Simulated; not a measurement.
Relax this structure to zero stress and force, keeping its symmetry:

```cif
data_structure
_symmetry_space_group_name_H-M 'P4/nmm:1'
_symmetry_Int_Tables_number 129
_cell_length_a 4.1665
_cell_length_b 4.1665
_cell_length_c 7.0535
_cell_angle_alpha 90.000
_cell_angle_beta 90.000
_cell_angle_gamma 90.000
_cell_volume 122.45
loop_
_atom_site_label
_atom_site_type_symbol
_atom_site_symmetry_multiplicity
_atom_site_Wyckoff_symbol
_atom_site_fract_x
_atom_site_fract_y
_atom_site_fract_z
_atom_site_occupancy
Sr1 Sr 2 c 0.50000 0.00000 0.20016 1
Cl1 Cl 2 c 0.50000 0.00000 0.64380 1
F1 F 2 a 0.00000 0.00000 0.00000 1
```

These are results of an electronic-structure code, DFT PBEsol, scalar-relativistic, plane waves, PAW, not measurements.

Cutoff 420 eV; k points 6×6×4 on the computed 6-atom cell (Γ-centred); Gaussian smearing, width 0.02 eV; no spin polarisation.

Problem. What does it relax to?

Solution. The volume decreases by 1.18 Å³/atom to 19.23 Å³/atom, and the energy falls by 11.4 meV/atom. Final structure:
```
Sr Cl F
1.0
     4.08583    0.00000    0.00000
     0.00000    4.08583    0.00000
     0.00000    0.00000    6.91193
Sr Cl F
2 2 2
Direct
  0.50000 0.00000 0.20128
  0.00000 0.50000 0.79872
  0.50000 0.00000 0.64365
  0.00000 0.50000 0.35635
  0.00000 0.00000 0.00000
  0.50000 0.50000 0.00000
```

Course of the relaxation (steps run on the plane waves of an earlier cell, and the basis is chosen afresh near the end, so energy and pressure can step there; trial steps that raised the energy were taken back; energies are free energies):

| step | E − E_final (meV/atom) | largest force component (eV/Å) | P (GPa) | V (Å³/atom) |
| --- | --- | --- | --- | --- |
| 1 | 11.4 | 0.136 | -2.97 | 20.41 |
| 2 | -0.4 | 0.111 | 1.02 | 18.98 |
| 3 | -1.0 | 0.021 | -0.09 | 19.30 |
| 4 | -1.1 | 0.006 | -0.01 | 19.28 |
| 5 | -1.1 | 0.001 | 0.01 | 19.27 |
| 6 | 0.0 | 0.001 | -0.12 | 19.27 |
| 7 | -0.1 | 0.001 | -0.01 | 19.23 |
| 8 | 0.0 | 0.001 | -0.01 | 19.23 |

Cost: 1 run of about 0.57 core-minutes, on Intel Xeon 6975P-C (Granite Rapids) (shared hosts).